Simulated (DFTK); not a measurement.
TaC in DFTK: convergence with supersampling

The system is TaC.

```
Ta C
1.0
     3.14380    0.00000    0.00000
     1.57190    2.72261    0.00000
     1.57190    0.90754    2.56690
Ta C
1 1
Direct
  0.00000 0.00000 0.00000
  0.50000 0.50000 0.50000
```

```yaml
Program: DFTK 0.8.2
Task: convergence study
Functional: r2SCAN
Potentials_or_basis: cp2k.nc.sr.pbe.v0_1.largecore.gth (PBE, GTH, large core)
Cutoff: 1524 eV
k_mesh: 4 × 4 × 4
Occupations: cold, width 0.05 eV
Spin: no spin polarisation
```

These are the settings of the first run; the series varies supersampling, with any setting tied to it.

Hardware: 1 thread of Intel(R) Xeon(R) Platinum 8488C (Sapphire Rapids), on a shared host.

| supersampling | energy less the tightest run (meV/atom) | SCF cycles |
| --- | --- | --- |
| 1.2 | 0.46 | 11 |
| 1.4 | 0.20 | 11 |
| 1.6 | -0.33 | 12 |
| 1.8 | -0.10 | 11 |
| 2 | 0.07 | 12 |
| 2.5 | 0.00 | 12 |

Against the tightest run, the energy stays within 1 meV/atom from 1.2 on. The tightest run that finished is the yardstick and may itself not be fully converged.

Caveat, for the tightest run too: the k mesh is coarse (spacing up to 0.61 Å⁻¹), so the values aren't converged; the cutoff is short for these potentials, so energies and forces aren't converged, fitted volumes are rough and the log's stress (off by 3 to 10 GPa or more in trials) isn't used. The run has no spin-orbit coupling, so splittings on Ta are missing.

Run times: 6 timed runs behind this needed 9.7 to 65 s of wall time each (median 19 s), on one thread of Intel Xeon Platinum 8488C (Sapphire Rapids). Launch command: `julia --threads=1 run.jl`. The machines were shared with other jobs.
